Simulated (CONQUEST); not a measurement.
# TaS2 (P-3m1) in CONQUEST: further runs, part 2 of 2

CONQUEST 1.3. Earlier steps stand in the parts before.

## Step 4: Single point, PBE (atoms moved at random, drawn with an rms of 0.05 Å)

The input, Conquest_input:

```
IO.Title TaS2
IO.Coordinates coords.dat
IO.FractionalAtomicCoords T
IO.Iprint 2
IO.Iprint_init 1
General.NumberOfSpecies 2
General.PseudopotentialType hamann
AtomMove.TypeOfRun static
AtomMove.FullStress T
Grid.GridCutoff 20
DM.SolutionMethod diagon
Diag.MPMesh T
Diag.GammaCentred T
Diag.MPMeshX 8
Diag.MPMeshY 5
Diag.MPMeshZ 5
Diag.kT 0.00183747
minE.SCTolerance 1e-6
SC.MaxIters 100
IO.AtomChargeOutput T
%block ChemicalSpeciesLabel
1 180.950 Ta
2 32.070 S
%endblock
```

The input, coords.dat:

```
    6.3305825175     0.0000000000     0.0000000000
    0.0000000000    10.9648905611     0.0000000000
    0.0000000000     0.0000000000    11.0737950903
6
  0.4982490000   0.5020610000   0.9978810000 1 T T T
  0.9982490000   0.0020610000   0.9978810000 1 T T T
  0.4991770000   0.8330120000   0.2514640000 2 T T T
  0.9991770000   0.3330120000   0.2514640000 2 T T T
  0.0021670000   0.6623290000   0.7541850000 2 T T T
  0.5021670000   0.1623290000   0.7541850000 2 T T T
```

Potentials or basis: PseudoDojo NC PBE, DZP, grid cutoff 20 Ha.

Command:

```bash
> Conquest
```

The run converged, but some of its settings lie outside the range that counts as converged, so its numbers aren't taken as properties of the crystal.

Results:

```yaml
Pressure: 11.3 GPa
Band_gap_on_the_k_mesh: none (metal or under the smearing width)
Mulliken_charges: Ta +0.93; S -0.44, -0.49 e
```

Caveat: Mulliken charges move with the basis; the box holds several primitive cells, so bands are folded and the points are those of the box's own zone; the real-space grid is too coarse here: the forces don't sum to zero and aren't listed, and the energy moves when atoms move against the grid; the basis of atomic orbitals isn't converged, which shifts pressures, moduli and gaps.

## Step 5: Single point, PBE (atoms moved at random, drawn with an rms of 0.05 Å)

Conquest_input: that of step 4 with these lines changed.

```diff
@@ -9,3 +9,3 @@
 AtomMove.FullStress T
-Grid.GridCutoff 20
+Grid.GridCutoff 40
 DM.SolutionMethod diagon
```

coords.dat is that of step 4.

Potentials or basis: PseudoDojo NC PBE, DZP, grid cutoff 40 Ha.

Command:

```bash
> Conquest
```

Log:

```text
Simulation cell dimensions:     6.3306 a0 x    10.9649 a0 x    11.0738 a0

      Atomic coordinates (a0)
         Atom         X         Y         Z  Species
            1    3.1542    5.5050   11.0503        1
            2    6.3195    0.0226   11.0503        1
            3    3.1601    9.1339    2.7847        2
            4    6.3254    3.6514    2.7847        2
            5    0.0137    7.2624    8.3517        2
            6    3.1790    1.7799    8.3517        2

         Monkhorst-Pack mesh:   8 x   5 x   5 gamma-centred
        This calculation includes non-local pseudopotentials,
         with a maximum core radius of      7.79231071

    Job title: TaS2
    Job to be run: static calculation

[... 5 lines left out ...]
      Using Fermi-Dirac smearing

    Integration grid size:     20 x   32 x   32

    Integration grid spacing:  0.317 a0 x 0.343 a0 x 0.346 a0

    Number of species:  2
    --------------------------------------------------------
    |   #  mass (au)  Charge (e)  SF Rad (a0)  NSF  Label  |
    --------------------------------------------------------
    |   1    180.950      13.000        8.305   19  Ta     |
    |   2     32.070       6.000        6.575   13  S      |
    --------------------------------------------------------
          SCF tolerance:                 0.00000100
          SCF iterations:               100

    The functional used will be GGA PBE96

           radial cut-off to be used is taken to be max PAO cut-off radius for this species:    7.792311

           greatest ang. mom. for making density from PAOs:  2

           radial cut-off to be used is taken to be max PAO cut-off radius for this species:    6.083497

           greatest ang. mom. for making density from PAOs:  2
    Minimum blocs/proc is      320. Maximum blocs/proc is      320
    set_atom_dens: In set_atomic_density, electrons :      50.000000000000
 matrix_size & matrix_size_padH =           90          90

    Screened ion int: energy:    -122.505064196289 Ha

    new_SC_potl: Starting.  Tolerance:  0.10000E-05

    PulayMixSC: Starting Pulay mixing, A_up =  0.500 A_dn =  0.500
    PulayMixSC: Spin non-polarised calculation.
          Harris-Foulkes Energy            :      -174.547894468983003 Ha
          GroundState Energy (E-(1/2)TS)   :      -174.548213557156629 Ha
          Free Energy (E-TS)               :      -174.548532645330283 Ha
          DFT Total Energy                 :      -174.420132994360756 Ha
          Total number of electrons        :        49.999999999999012
    PulayMixSC: Pulay iteration     1 residual:              0.28283E-02
          Harris-Foulkes Energy            :      -174.537866213257558 Ha
          GroundState Energy (E-(1/2)TS)   :      -174.538449532009565 Ha
          Free Energy (E-TS)               :      -174.539032850761572 Ha
          DFT Total Energy                 :      -174.370322731317060 Ha
          Total number of electrons        :        50.000037582072196
    PulayMixSC: Pulay iteration     2 residual:              0.21884E-02
          Harris-Foulkes Energy            :      -174.513815430025005 Ha
          GroundState Energy (E-(1/2)TS)   :      -174.514225590027394 Ha
          Free Energy (E-TS)               :      -174.514635750029811 Ha
          DFT Total Energy                 :      -174.475202485584020 Ha
          Total number of electrons        :        50.000047064007560
    PulayMixSC: Pulay iteration     3 residual:              0.10568E-02
          Harris-Foulkes Energy            :      -174.505903671313490 Ha
          GroundState Energy (E-(1/2)TS)   :      -174.506417804084947 Ha
          Free Energy (E-TS)               :      -174.506931936856404 Ha
          DFT Total Energy                 :      -174.504412907402525 Ha
[... 14 lines left out ...]
          Harris-Foulkes Energy            :      -174.505603066335851 Ha
          GroundState Energy (E-(1/2)TS)   :      -174.506110386540598 Ha
          Free Energy (E-TS)               :      -174.506617706745345 Ha
          DFT Total Energy                 :      -174.505599539434627 Ha
          Total number of electrons        :        50.000074478969871
    PulayMixSC: Pulay iteration     7 residual:              0.96434E-05
          Harris-Foulkes Energy            :      -174.505602473487158 Ha
          GroundState Energy (E-(1/2)TS)   :      -174.506109779341585 Ha
          Free Energy (E-TS)               :      -174.506617085195984 Ha
          DFT Total Energy                 :      -174.505602363307162 Ha
          Total number of electrons        :        50.000074152486157
    PulayMixSC: Pulay iteration     8 residual:              0.20842E-05
          Harris-Foulkes Energy            :      -174.505602366979588 Ha
          GroundState Energy (E-(1/2)TS)   :      -174.506109760385186 Ha
          Free Energy (E-TS)               :      -174.506617153790756 Ha
          DFT Total Energy                 :      -174.505602364011281 Ha
          Total number of electrons        :        50.000074794372580
    PulayMixSC: Pulay iteration     9 residual:              0.36853E-06
    PulayMixSC: Reached SCF tolerance of  0.36853E-06 after      9 iterations
      | Number of electrons      =        50.000075
      |* band energy as 2Tr[K.H] =       -42.856979119594413 Ha
      |  screened ion-ion energy =      -122.505064196289183 Ha
      |  Ha correction           =         0.584286476175916 Ha
      |  XC correction           =        -9.727839203889451 Ha
      | GS Energy as E-(1/2)TS   =      -174.506109760385186 Ha
      | Free Energy as E-TS      =      -174.506617153790756 Ha
      |* Harris-Foulkes energy   =      -174.505602366979588 Ha
      |* DFT total energy        =      -174.505602364011281 Ha
      |  estimated accuracy      =        -0.000000002968306 Ha

    force: Forces on atoms (Ha/a0)
    force:  Atom   X              Y              Z
    force:     1   0.0021422572  -0.0056575583   0.0146142399
    force:     2   0.0021422572  -0.0056575583   0.0146142399
    force:     3   0.0001533327   0.0000500542   0.0233597469
    force:     4   0.0001533327   0.0000500542   0.0233597469
    force:     5  -0.0023792018   0.0059137089  -0.0385103957
    force:     6  -0.0023792018   0.0059137089  -0.0385103957

    force: Maximum force :        0.03851040(Ha/a0) on atom         6 in z direction
    force: Force Residual:        0.02780624 Ha/a0
    force: Total stress:         -9.97283447     0.14982071    -0.42126379 GPa
                             0.14982071    -8.73802842     0.99395488
                            -0.42126379     0.99395488   -14.12470600
    force: Average pressure:     10.94518963 GPa

    force: Finished force
    get_E_and_F: Change in energy during last step of electronic optimisation:  0.10651E-06

    BIBLIOGRAPHY: Please consider citing the following references in the conquest.bib file

    CONQUEST:         Bowler2002pt, Miyazaki2004, Nakata2020
    Basis:            Bowler2019
    DM:               Bowler:2006xr
    Pseudopotentials: Hamann2013, Bowler2019
    XC functional:    Perdew1996
```

These settings aren't checked as converged: the numbers below hold their error.

Results:

| Property | Result |
| --- | --- |
| Free energy | -4748.5670 eV |
| Pressure | 10.9 GPa |
| Largest force | 2.007 eV/Å |
| Band gap on the k mesh | none (metal or under the smearing width) |
| Mulliken charges | Ta +0.92; S -0.44, -0.48 e |

Caveat: Mulliken charges move with the basis; the basis of atomic orbitals isn't converged, which shifts pressures, moduli and gaps.

## Step 6: Single point, PBE (atoms moved at random, drawn with an rms of 0.05 Å)

Conquest_input: that of step 5 with these lines changed.

```diff
@@ -9,3 +9,3 @@
 AtomMove.FullStress T
-Grid.GridCutoff 40
+Grid.GridCutoff 60
 DM.SolutionMethod diagon
```

coords.dat is that of step 5.

Potentials or basis: PseudoDojo NC PBE, DZP, grid cutoff 60 Ha.

Command:

```bash
> Conquest
```

The run converged. Its results:

- Free energy: -4748.5710 eV
- Pressure: 10.8 GPa
- Largest force: 2.014 eV/Å
- Band gap on the k mesh: none (metal or under the smearing width)
- Mulliken charges: Ta +0.92; S -0.44, -0.49 e

Forces on the atoms (eV/Å):
```
Ta   0.114 -0.321  0.789
Ta   0.114 -0.321  0.789
S    0.005  0.033  1.207
S    0.005  0.033  1.207
S   -0.120  0.273 -1.992
S   -0.120  0.273 -1.992
```

Stress tensor (GPa, compression positive):
```
 9.42 -0.22  0.47
-0.22  8.78 -0.87
 0.47 -0.87 14.07
```

Levels at points of the mesh, in eV from the Fermi level:
```
           k point  band 23  band 24  band 25  band 26  band 27  band 28
(0.00, 0.00, 0.00)    -0.80    -0.74    -0.74    -0.07    -0.02     0.33
(0.50, 0.00, 0.00)    -2.81    -2.81     0.75     0.75     1.72     1.72
```

Caveat: Mulliken charges move with the basis; the box holds several primitive cells, so bands are folded and the points are those of the box's own zone; the basis of atomic orbitals isn't converged, which shifts pressures, moduli and gaps.

## Step 7: The reference run

An earlier run on the cell as given: functional PBE; potentials or basis PseudoDojo NC PBE, DZP, grid cutoff 120 Ha; k mesh 8 × 5 × 5; occupations fermi-dirac, width 0.05 eV; no spin polarisation.

* Pressure: 10.0 GPa
* Largest force: 1.420 eV/Å
* Band gap on the k mesh: none (metal or under the smearing width)
* Mulliken charges: Ta +0.92; S -0.46 e

## Step 8: Summary

```csv
potentials or basis,cell,gap on the mesh (eV),pressure (GPa),largest force (eV/Å)
"PseudoDojo NC PBE, SZ, grid cutoff 120 Ha","atoms moved at random, drawn with an rms of 0.05 Å",none,20.1,3.38
"PseudoDojo NC PBE, DZP, grid cutoff 60 Ha","atoms moved at random, drawn with an rms of 0.05 Å",none,10.8,2.01
"PseudoDojo NC PBE, DZP, grid cutoff 120 Ha",as given,none,10.0,1.42
```

Alike in all rows: task single point; level PBE; no spin polarisation; k mesh 8 × 5 × 5; smearing fermi-dirac 0.05 eV.

Caveats: the box holds several primitive cells, so bands are folded and the points are those of the box's own zone; the basis of atomic orbitals isn't converged, which shifts pressures, moduli and gaps; the atomic basis is small (some runs); this functional lacks dispersion, which binds the layers, so the pressure and a relaxed spacing across them are unreliable (some runs); forces of over 1 eV/Å show positions far from the minimum, so gaps and moduli don't describe the material at rest (some runs).

Absolute energies hang on the potentials; compare differences alone.
